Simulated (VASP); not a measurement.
The system is WO3.

```
W O
1.0
     5.30310    0.00000    0.00000
     0.00000    5.30310    0.00000
     0.00000    0.00000    3.93480
W O
2 6
Direct
  0.00000 0.50000 0.06640
  0.50000 0.00000 0.93360
  0.00000 0.50000 0.50600
  0.50000 0.00000 0.49400
  0.25000 0.25000 0.00000
  0.75000 0.25000 0.00000
  0.75000 0.75000 0.00000
  0.25000 0.75000 0.00000
```

- Program: VASP 6.6.1
- Task: relaxation of cell and atoms
- Functional: LDA
- Potentials or basis: VASP PAW LDA potentials, release 64 (W_sv, O)
- Cutoff: 600 eV
- k mesh: 4 × 4 × 5
- Occupations: fermi-dirac, width 0.05 eV
- Spin: no spin polarisation

At the start: pressure 0.6 GPa; volume 13.83 Å³/atom.

Problem. Where does the relaxation end?

Solution. Over 21 steps the energy falls by 8.6 meV/atom and the volume is 13.66 Å³/atom (-1.3 %); space group P4/nmm (No. 129, to 0.05 Å).

Step by step:
```
step  energy change (eV)  largest force (eV/Å)  pressure (GPa)  volume (Å³)
   1              0.0000                1.3433            0.56       110.66
   2              0.3021                2.1081           -5.37       111.42
   3             -0.0361                0.1675           -1.37       110.82
   4             -0.0362                0.2107           -1.30       110.82
   5             -0.0609                0.1605            0.53       109.39
   6             -0.0636                0.1269            1.42       108.78
   7             -0.0600                0.2863           -1.58       109.60
   8             -0.0682                0.0517            0.10       109.13
   9             -0.0682                0.0556            0.07       109.14
  10             -0.0684                0.0621            0.02       109.21
  11             -0.0684                0.0752            0.02       109.23
  12             -0.0685                0.0573           -0.04       109.26
  13             -0.0687                0.0126           -0.17       109.34
  14             -0.0687                0.0120           -0.10       109.30
  15             -0.0687                0.0193            0.06       109.24
  16             -0.0687                0.0152            0.05       109.25
  17             -0.0687                0.0106            0.00       109.27
  18             -0.0687                0.0132            0.03       109.26
  19             -0.0688                0.0161            0.04       109.26
  20             -0.0688                0.0249            0.05       109.24
  21             -0.0688                0.0048            0.00       109.25
```

Final structure:
```cif
data_structure
_symmetry_space_group_name_H-M 'P 1'
_symmetry_Int_Tables_number 1
_cell_length_a 5.3129
_cell_length_b 5.3129
_cell_length_c 3.8703
_cell_angle_alpha 90.000
_cell_angle_beta 90.000
_cell_angle_gamma 90.000
_cell_volume 109.25
loop_
_atom_site_label
_atom_site_type_symbol
_atom_site_fract_x
_atom_site_fract_y
_atom_site_fract_z
_atom_site_occupancy
W1 W 0.00000 0.50000 0.05713 1
W2 W 0.50000 0.00000 0.94287 1
O1 O 0.00000 0.50000 0.51525 1
O2 O 0.50000 0.00000 0.48475 1
O3 O 0.25000 0.25000 0.00000 1
O4 O 0.75000 0.25000 0.00000 1
O5 O 0.75000 0.75000 0.00000 1
O6 O 0.25000 0.75000 0.00000 1
```

The LDA cell relaxation behind this (8 atoms in its input) needed 13 min of wall time on one MPI rank of Intel Xeon Platinum 8488C (Sapphire Rapids). The command was `mpirun -np 1 vasp_std > vasp.out`. The host was shared with other jobs.
